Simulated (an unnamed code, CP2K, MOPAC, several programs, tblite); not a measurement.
# TlInTe2 (I4/mcm) from semi-empirical methods to plane-wave DFT

TlInTe2 (started from an entry of an open crystallographic database), relaxed with r2SCAN+rVV10 in the unnamed code, was computed with several methods. It is tetragonal, I4/mcm (No. 140); a = 8.523 Å, c = 7.222 Å in the conventional setting, 32.79 Å³ an atom. Tl has 2 Tl at 3.61 Å and 8 Te at 3.61 Å; In has 4 Te at 2.83 Å; Te has 2 In at 2.83 Å and 4 Tl at 3.61 Å. (Simulation; spin polarisation is off.)

```cif
data_structure
_symmetry_space_group_name_H-M 'P 1'
_symmetry_Int_Tables_number 1
_cell_length_a 7.0256
_cell_length_b 7.0256
_cell_length_c 7.0256
_cell_angle_alpha 105.319
_cell_angle_beta 105.319
_cell_angle_gamma 118.140
_cell_volume 262.30
loop_
_atom_site_label
_atom_site_type_symbol
_atom_site_fract_x
_atom_site_fract_y
_atom_site_fract_z
_atom_site_occupancy
Tl1 Tl 0.25000 0.25000 0.00000 1
Tl2 Tl 0.75000 0.75000 0.00000 1
In1 In 0.75000 0.25000 0.50000 1
In2 In 0.25000 0.75000 0.50000 1
Te1 Te 0.68031 0.18031 0.86062 1
Te2 Te 0.18031 0.31969 0.50000 1
Te3 Te 0.31969 0.81969 0.13938 1
Te4 Te 0.81969 0.68031 0.50000 1
```

Gaps and times are for a single point on this cell; volume and bulk modulus come from each method's own relaxation or energy curve at fixed shape, which is too stiff where a cell has free coordinates or axes. Times are rough, from shared hosts (Arm Neoverse N1), and each method has its own mesh and cell size. A double dagger marks a value from a curve with shape and coordinates held. PM7 (MOPAC) and PM6 (MOPAC): levels, charges or heat of formation failed a check of plausibility, so no values are given. PM6 (MOPAC), PM7 (MOPAC), GFN2-xTB (tblite) treat a cluster of cells at its zone centre, which samples few k points: where these miss a band edge, the gap comes out too large for that reason alone. Gaps from k meshes are read at a limited set of points (mesh, symmetry points, PBE's band edges), so each method's own least gap may be somewhat smaller. xTB and the PM methods were fitted mostly to molecules, and can miss a solid's gap by electronvolts. Minimal bases can be far off for gaps. Curves at held shape can't give the bulk modulus of a layered or molecular crystal, so none is listed. d marks a direct gap, i an indirect one (no mark: not told apart), a dash a value that wasn't computed or didn't pass its checks.

| method | kind | gap (eV) | own volume (Å³/atom) | bulk modulus (GPa) | atoms computed | processor time |
| --- | --- | --- | --- | --- | --- | --- |
| PM7 (MOPAC) | semi-empirical | – | – | – | 32 | – |
| GFN2-xTB (tblite) | tight binding | 1.55 | – | – | 32 | – |
| PM6 (MOPAC) | semi-empirical | – | – | – | 32 | – |
| light PBE (260 eV and a coarse mesh) | light plane-wave | 0.43 i | – | – | 8 | 8.4 s |
| PBE/SZV (CP2K) | small basis | 0.42 i | – | – | 8 | – |
| PBE | semilocal | 0.42 i | – | – | 8 | 83 s |
| PBE/DZVP (CP2K) | small basis | 0.37 i | 34.78‡ | – | 8 | – |
| r2SCAN | semilocal | 0.73 i | – | – | 8 | 2.8 min |

Against r2SCAN (0.73 eV) and with closed or daggered gaps left aside, the nearest gap at the points sampled is that of light PBE (260 eV and a coarse mesh) (-0.30 eV) and the farthest that of GFN2-xTB (tblite) (+0.82 eV). r2SCAN is only a yardstick of convenience: semilocal gaps usually lie below measured ones, which GLLB-SC and hybrids aim to mend.

Runs without a result: GFN1-xTB (tblite) (single point), GLLB-SC (GPAW) (single point).

Spin-orbit coupling is left out; in compounds of Pb, Bi, Tl or Hg it can lower a gap by up to about 1 eV, split its edges or invert the bands.
